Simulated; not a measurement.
## Be2C (Fm-3m): gap, valleys and masses

```yaml
crystal:
  lattice:
    - [0.00000, 2.16046, 2.16046]
    - [2.16046, 0.00000, 2.16046]
    - [2.16046, 2.16046, 0.00000]
  atoms:
    - { symbol: Be, position: [0.25000, 0.25000, 0.25000] }
    - { symbol: Be, position: [0.75000, 0.75000, 0.75000] }
    - { symbol: C, position: [0.00000, 0.00000, 0.00000] }
```

The conventional cell has a = 4.321 Å, b = 4.321 Å, c = 4.321 Å, α = 90.00°, β = 90.00°, γ = 90.00°. Be (atom 1) has 4 C at 1.87 Å as nearest neighbours. C (atom 3) has 8 Be at 1.87 Å as nearest neighbours.

Computed, not measured; unless marked otherwise by r²SCAN, all-electron LAPW, scalar-relativistic. k mesh 8×8×8, fixed occupations, basis error target 1 meV/atom. The cell was relaxed by PAW under this functional.

Extrema are searched on a 14×14×14 mesh and refined by Newton steps; masses come from band slopes 0.005 Å⁻¹ away, 1/m* = (1/ħ²) d²E/dk², negative for holes (the finite step makes the lightest masses up to about 3 % heavy). k is in units of the reciprocal vectors.

Question: Where are the band edges, and is the gap direct?

Answer: The valence maximum lies at Gamma (0.000, 0.000, 0.000) and the conduction minimum at X (0.000, -0.500, -0.500), so the generalised Kohn-Sham gap of 1.531 eV is indirect; the least direct gap on the mesh is 4.641 eV.

Question: What are the electron masses at the edge?

Answer: The principal masses are 0.228, 0.228, 0.655 mₑ. One valley has a density-of-states mass (m₁m₂m₃)^(1/3) = 0.324; 3 valleys give N^(2/3) times that, 0.673; the direction-averaged conductivity mass 3/Σ(1/mᵢ) is 0.291 mₑ.

Question: Several bands lie at or near the hole edge, or its surface isn't an ellipsoid. What are the masses by direction?

Answer: 

| direction | branch from the edge | its level at the point (eV from the edge) | m*/mₑ |
| --- | --- | --- | --- |
| 100 | 1 | 0.000 | -0.397 |
| 100 | 2 | 0.000 | -0.261 |
| 100 | 3 | 0.000 | -0.261 |
| 110 | 1 | 0.000 | -3.44 |
| 110 | 2 | 0.000 | -0.261 |
| 110 | 3 | 0.000 | -0.165 |
| 111 | 1 | 0.000 | -0.679 |
| 111 | 2 | 0.000 | -0.679 |
| 111 | 3 | 0.000 | -0.138 |
| 11-2 | 1 | 0.000 | -1.08 |
| 11-2 | 2 | 0.000 | -0.377 |
| 11-2 | 3 | 0.000 | -0.151 |

Question: Along the Cartesian direction 111 the conduction slope is 0.131 eV·Å one step out. What is it four steps out, and what does that say?

Answer: 0.523 eV·Å, 3.993 times the first; a parabola would give 4, so the band is nearly parabolic here.

Question: What electronic dielectric constant and refractive index follow from the same bands (independent particles)?

Answer: ε∞ = (6.60, 6.60, 6.60), so n ≈ √ε∞ = 2.57 (mean over directions) well under the gap and the normal reflectivity is ((n − 1)/(n + 1))² = 0.193. With the conductivity mass, a hydrogenic donor screened by ε∞ alone would bind by 13.6 eV × m*/ε∞² = 91 meV; static screening by the ions makes it shallower. Local fields, left out here, lower ε∞ by several per cent.

Question: What gap does PAW give in the same cell?

Answer: 1.531 eV, 0 meV from the LAPW value.

Question: Cells strained by ±0.5 % (all lengths, zz alone, equal engineering shears γ in yz, zx, xy; ions relaxed) give deformation potentials. How do the edge levels move, in eV per unit strain against the centre of the top valence set?

Answer: 

| point | k | side | bands | level (eV) | d/dlnV | d/dε_zz | d/dγ | split/ε_zz | split/γ |
| --- | --- | --- | --- | --- | --- | --- | --- | --- | --- |
| Gamma | 0.00 0.00 0.00 | valence | 3 | 0.000 | 0.00 | 0.00 | 0.00* | 8.58 | 4.72 |
| X | 0.00 -0.50 -0.50 | valence | 2 | -4.927 | 4.20 | 0.69 | 0.00* | 5.26 | 15.94 |
| X | 0.00 -0.50 -0.50 | conduction | 1 | 1.531 | -0.53 | -5.37 | 0.00* | – | – |
| X | -0.50 -0.50 0.00 | valence | 2 | -4.927 | 4.20 | 11.20 | 0.00* | 0.00 | 15.94 |
| X | -0.50 -0.50 0.00 | conduction | 1 | 1.531 | -0.53 | 9.16 | 0.00* | – | – |
| L | -0.50 0.00 0.00 | valence | 2 | -1.908 | 1.62 | 1.62 | -3.26 | 12.95 | 3.22 |
| L | -0.50 0.00 0.00 | conduction | 2 | 5.555 | -2.05 | -2.05 | -4.13 | 12.27 | 18.73 |
| L | -0.50 -0.50 -0.50 | valence | 2 | -1.908 | 1.62 | 1.62 | 9.77 | 12.95 | 0.00 |
| L | -0.50 -0.50 -0.50 | conduction | 2 | 5.555 | -2.05 | -2.05 | 12.42 | 12.27 | 0.00 |

For the triplet at Γ the single level moves against the pair by 3bε_zz and by 3√3 d (γ/2), so b = -2.86 eV and d = -1.82 eV.

Sets with another level within 0.15 eV are left out, since it mixes in under strain; the reference set stays in any case. Entries marked * vanish by symmetry to first order; what they show is the residue of the finite step. These cells use a basis error target of 0.5 meV/atom.

Limits of these numbers: semilocal gaps are low, and what follows the gap (onsets, screening, light masses) shifts with it; without spin-orbit coupling, bands that meet at the valence top are not the light and heavy holes of experiment; the frozen-core PAW files of the compared runs were fitted under PBE, their cores solved anew for this functional.

Timing: 10 timed runs behind this (inputs of 3 atoms) needed 0.6 to 8.8 s of wall time each (median 2.2 s), on one thread of AMD EPYC 9R45 (Zen 5). Of these: r2SCAN band structure, 6.5 s. Launch command: `dft run input.yaml --threads 1 --pin off --max-ram 3072MiB --backend cpu --events-out ev --progress --plain --runs-dir out`. The hosts were shared, and the program was a development build.
